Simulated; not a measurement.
# Vacancy hop by nudged elastic band: CaH2

Input:

```yaml
crystal:
  lattice:
    - [6.062637, 0.0, 0.0]
    - [0.0, 7.316682, 0.0]
    - [0.0, 0.0, 6.940103]
  atoms:
    - { symbol: Ca, position: [0.25818055, 0.13048692, 0.3920883] }
    - { symbol: Ca, position: [0.24491235, 0.37823388, 0.89160341] }
    - { symbol: Ca, position: [0.75876649, 0.12566655, 0.11064029] }
    - { symbol: Ca, position: [0.7381946, 0.37693285, 0.61000874] }
    - { symbol: H, position: [0.13531164, 0.12604816, 0.07173693] }
    - { symbol: H, position: [0.36543099, 0.37314331, 0.57120031] }
    - { symbol: H, position: [0.64018613, 0.12593448, 0.42895466] }
    - { symbol: H, position: [0.86005892, 0.37022126, 0.93031797] }
    - { symbol: H, position: [0.4734192, 0.37513171, 0.17012317] }
    - { symbol: H, position: [0.52628444, 0.12071651, 0.83211402] }
    - { symbol: H, position: [0.97331128, 0.37470053, 0.32521725] }
    - { symbol: Ca, position: [0.26107472, 0.62037905, 0.39006273] }
    - { symbol: Ca, position: [0.24005148, 0.87578153, 0.88975651] }
    - { symbol: Ca, position: [0.76223149, 0.62156266, 0.10835317] }
    - { symbol: Ca, position: [0.74198709, 0.87309072, 0.60899434] }
    - { symbol: H, position: [0.1365116, 0.62548737, 0.07736937] }
    - { symbol: H, position: [0.36553562, 0.87111327, 0.56790609] }
    - { symbol: H, position: [0.63916764, 0.62603586, 0.42646381] }
    - { symbol: H, position: [0.86716037, 0.87888804, 0.9261175] }
    - { symbol: H, position: [0.02796335, 0.62742605, 0.67376403] }
    - { symbol: H, position: [0.46660902, 0.87612095, 0.17028178] }
    - { symbol: H, position: [0.52944323, 0.62587889, 0.82885348] }
    - { symbol: H, position: [0.97079199, 0.87886238, 0.33193884] }
kpoints:
  mp_grid: { grid: [2, 2, 2] }
magnetization:
  spin_polarized: false
scf:
  occupations: { method: fermi_dirac, width: 0.05 }
hamiltonian:
  pseudopotentials: { kind: paw }
  xc: pbe
basis:
  ecutwfc: 420
neb:
  images: 3
  relax_end_points: true
  climbing: true
  f_tol: 0.05
  max_iterations: 40
  order_check: false
  final_atoms:
    - { symbol: Ca, position: [0.25818055, 0.13048692, 0.3920883] }
    - { symbol: Ca, position: [0.24491235, 0.37823388, 0.89160341] }
    - { symbol: Ca, position: [0.75876649, 0.12566655, 0.11064029] }
    - { symbol: Ca, position: [0.7381946, 0.37693285, 0.61000874] }
    - { symbol: H, position: [0.13531164, 0.12604816, 0.07173693] }
    - { symbol: H, position: [0.36543099, 0.37314331, 0.57120031] }
    - { symbol: H, position: [1.03398459, 0.1296087, 0.67332353] }
    - { symbol: H, position: [0.86005892, 0.37022126, 0.93031797] }
    - { symbol: H, position: [0.4734192, 0.37513171, 0.17012317] }
    - { symbol: H, position: [0.52628444, 0.12071651, 0.83211402] }
    - { symbol: H, position: [0.97331128, 0.37470053, 0.32521725] }
    - { symbol: Ca, position: [0.26107472, 0.62037905, 0.39006273] }
    - { symbol: Ca, position: [0.24005148, 0.87578153, 0.88975651] }
    - { symbol: Ca, position: [0.76223149, 0.62156266, 0.10835317] }
    - { symbol: Ca, position: [0.74198709, 0.87309072, 0.60899434] }
    - { symbol: H, position: [0.1365116, 0.62548737, 0.07736937] }
    - { symbol: H, position: [0.36553562, 0.87111327, 0.56790609] }
    - { symbol: H, position: [0.63916764, 0.62603586, 0.42646381] }
    - { symbol: H, position: [0.86716037, 0.87888804, 0.9261175] }
    - { symbol: H, position: [0.02796335, 0.62742605, 0.67376403] }
    - { symbol: H, position: [0.46660902, 0.87612095, 0.17028178] }
    - { symbol: H, position: [0.52944323, 0.62587889, 0.82885348] }
    - { symbol: H, position: [0.97079199, 0.87886238, 0.33193884] }
```

The command:

```bash
dft run input.yaml --threads 4 --pin off --max-ram 8192MiB --backend cpu --events-out ev --progress --plain --runs-dir out
```

Origin of the cell: a database entry, scaled a little.

The cell is 1×2×1 cells of CaH2 with one H taken out; atom 7 (H) hops into the empty site, 2.93 Å away before the end points are relaxed. All atoms were shaken by about 0.02 Å first.

Output (shortened):

```
Warning: neb: disabling space-group detection — the band's intermediate images generally break the endpoint symmetry, so no spatial operation reduces the k-mesh or symmetrises the density, ex […]
Pseudopotentials: kind: paw
Pseudopotential: Ca, paw, valence charge 10, recommended cutoff 420 eV (normal), Ca.paw
Pseudopotential: H, paw, valence charge 1, recommended cutoff 420 eV (normal), H.paw
Functional definition: PBE
  exchange = pbe_x(kappa = kappa, mu = beta*pi^2/3)
  correlation = pbe_c(beta = beta)
parallel-image band execution: 3 concurrent image workers
NEB image 0
Crystal: 23 atoms, lattice volume = 307.852 Å³
Basis set: ecut = 420 eV, 6027 PW (Γ), exchange–correlation on 90×100×96 points (8 copies of the dense FFT grid, shifted against one another)
Bands: 71, of which v1, the nominal top of the filled ones, is band 48 counted from 1 (47 counted from 0)
[… 6 lines left out …]
Initial density: superposition of atomic densities (neutral atoms: chi_scale 0, normalization atom), corrected by the library's trained network
Functional: x = pbe(κ = 0.804, μ = 0.219515), c = pbe(β = 0.066725)
SCF iter   1: F=—  HF=-14784.933743 eV  Δρ=2.29e-3  dr2=5.02e-2  defer=18
SCF iter   2: F=—  HF=-14784.932931 eV  Δρ=1.60e-3  dr2=3.06e-2  defer=40
SCF iter   3: F=—  HF=-14784.927446 eV  Δρ=6.01e-4  dr2=5.62e-3  defer=40
[… 2 lines left out …]
SCF iter   6: F=—  HF=-14784.925776 eV  Δρ=2.18e-5  dr2=5.56e-6  defer=85
SCF iter   7: F=—  HF=-14784.925775 eV  Δρ=9.13e-6  dr2=6.56e-7  defer=85
SCF iter   8: F=-14784.925775 eV  HF=-14784.925775 eV  Δρ=2.81e-6  dr2=5.10e-8
NEB iter   1: max|band force component| = 7.624e-1 eV/Å  barrier→ = 0.7511 eV  barrier← = 0.6299 eV  Δτ_max = 0.1984 Å  (44 SCF iters)
NEB iter   2: max|band force component| = 1.203e0 eV/Å  barrier→ = 0.8119 eV  barrier← = 0.6907 eV  Δτ_max = 0.0993 Å  (25 SCF iters)
NEB iter   3: max|band force component| = 4.205e-1 eV/Å  barrier→ = 0.4661 eV  barrier← = 0.3449 eV  CI = image 2  Δτ_max = 0.1310 Å  (24 SCF iters)
NEB iter   4: max|band force component| = 1.313e-1 eV/Å  barrier→ = 0.4243 eV  barrier← = 0.3031 eV  CI = image 2  Δτ_max = 0.1933 Å  (22 SCF iters)
NEB iter   5: max|band force component| = 1.169e-1 eV/Å  barrier→ = 0.4234 eV  barrier← = 0.3022 eV  CI = image 2  Δτ_max = 0.0864 Å  (20 SCF iters)
NEB iter   6: max|band force component| = 4.752e-2 eV/Å  barrier→ = 0.4241 eV  barrier← = 0.3029 eV  CI = image 2  Δτ_max = 0.0000 Å  (19 SCF iters)
--- NEB band (5 images, 6 band iterations, 154 SCF iterations, 49 more in tests of the images' electronic states and relaxations of end points) ---
  forward barrier  = 0.424078 eV
  backward barrier = 0.302875 eV
  lagrangian_above_aufbau_ev (what the smearing adds, to first order; not taken off the barriers): saddle image -0.018422 eV, end points -0.014467 and -0.002664 eV
  climbing image's point = of an order that was not read
  energies are F+E_penalty+E_count in eV, relative to image 0
  image     s (Å)  Δ vs image 0  max|band force component| (eV/Å)
      0    0.0000      0.000000                                 —
      1    0.8382      0.256233                          4.051e-2
  *   2    1.6763      0.424078                          4.752e-2
      3    2.3454      0.261511                          1.834e-2
      4    3.0147      0.121202                                 —
```

The converged band:

```
image  path over all atoms (Å)  ΔF (eV)   H x     y  z (Å)
    0                     0.00    0.000  3.93  0.92   2.98
    1                     0.84    0.256  4.67  0.92   3.12
    2                     1.68    0.424  5.31  0.92   3.66
    3                     2.35    0.262  5.74  0.92   4.19
    4                     3.01    0.121  6.15  0.92   4.69
```

Highest image (2), forces in eV/Å:

```xyz
23
Lattice="6.063 0.000 0.000 0.000 7.317 0.000 0.000 0.000 6.940" Properties=species:S:1:pos:R:3:forces:R:3 pbc="T T T" image=2
Ca    1.339    0.916    2.688   -0.037    0.000    0.004
Ca    1.497    2.770    6.257   -0.015    0.010    0.003
Ca    4.616    0.916    0.697   -0.013    0.000   -0.004
Ca    4.464    2.827    4.252    0.003    0.010    0.012
H     0.834    0.916    0.481    0.003    0.000   -0.004
H     2.121    2.659    3.993   -0.005   -0.009    0.005
H     5.315    0.916    3.664    0.050    0.000   -0.032
H     5.227    2.740    6.405    0.010   -0.006   -0.005
H     2.911    2.670    1.276    0.016   -0.024    0.015
H     3.158    0.916    5.792   -0.002    0.000   -0.012
H     5.898    2.887    2.189    0.001    0.014   -0.004
Ca    1.578    4.575    2.744   -0.019    0.000   -0.004
Ca    1.497    6.379    6.257   -0.015   -0.010    0.003
Ca    4.665    4.574    0.798    0.003    0.000    0.010
Ca    4.464    6.322    4.252    0.003   -0.011    0.012
H     0.921    4.574    0.523    0.004    0.000   -0.002
H     2.121    6.490    3.993   -0.005    0.009    0.005
H     3.853    4.575    2.965   -0.008    0.000   -0.005
H     5.227    6.409    6.405    0.010    0.006   -0.005
H     0.140    4.574    4.670   -0.003    0.000    0.004
H     2.911    6.479    1.277    0.017    0.024    0.014
H     3.188    4.574    5.739   -0.001    0.000   -0.007
H     5.898    6.262    2.188    0.001   -0.014   -0.004
```

Barrier of this path: 0.42 eV forwards, 0.30 eV backwards, after 6 band iterations.

Caveats: no moments, though an odd count or open d shells may carry them; the k mesh is coarse if the cell is a metal; a small cell with a neutral vacancy and no spin, whose shape can make like sites unlike; the cell is held at a rescaled volume, and strain moves barriers; the hop was drawn among near neighbours and need not be the easiest path; few images and a loose tolerance, and neither the top nor the ends were tested for their order.

The run took 76 s on 4 threads of Arm Neoverse V1 (shared host), peak memory 1.2 GiB, from the program's own first density.
